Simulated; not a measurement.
# BW: the effect of functional

Crystal: BW.

```
W B
1.0
     1.59138   -4.26920    0.00000
     1.59138    4.26920    0.00000
     0.00000    0.00000    3.11562
W B
2 2
Cartesian
  1.5914 3.0344 0.7789
  1.5914 -3.0344 2.3367
  1.5914 0.5210 0.7789
  1.5914 -0.5210 2.3367
```

The cell comes from a database or a generator and needn't be the stable form of this composition.

The cell isn't the ideal one: volume scaled by 1.02.

Alike in all runs:

- Program: an electronic-structure code
- Task: single point
- Potentials or basis: built-in PAW
- k mesh: 9 × 9 × 9
- Occupations: fermi-dirac, width 0.05 eV
- Spin: no spin polarisation

**Question.** One run gave: pressure -16.3 GPa; largest force 0.08 eV/Å. Which functional did it use?
A. LDA
B. r2SCAN
C. PBEsol

**Answer.** A.

| functional | cutoff | pressure (GPa) | largest force (eV/Å) |
| --- | --- | --- | --- |
| LDA | 420 eV (not typed: the program's choice for these potentials) | -16.3 | 0.08 |
| PBEsol | 420 eV (not typed: the program's choice for these potentials) | -10.4 | 0.04 |
| r2SCAN | 500 eV (not typed: the program's choice for these potentials) | -7.9 | 0.06 |

Caveats: the PAW data sets come from PBE, with cores solved anew for the run's functional, which leaves a small shift of forces and pressure.

Runs at the PBE level aren't shown here.

Wall times with 4 atoms in the input: PBEsol single point, 4.7 s; LDA single point, 6.8 s; r2SCAN single point, 12 s. They ran on one thread of Intel Xeon at 2.3 GHz. Launch command: `dft run input.yaml --threads 1 --pin off --max-ram 3584MiB --backend cpu --events-out ev --progress --plain --runs-dir out`. Each time covers all that its run computed. The hosts were shared, so the times are rough. The program was a development build.
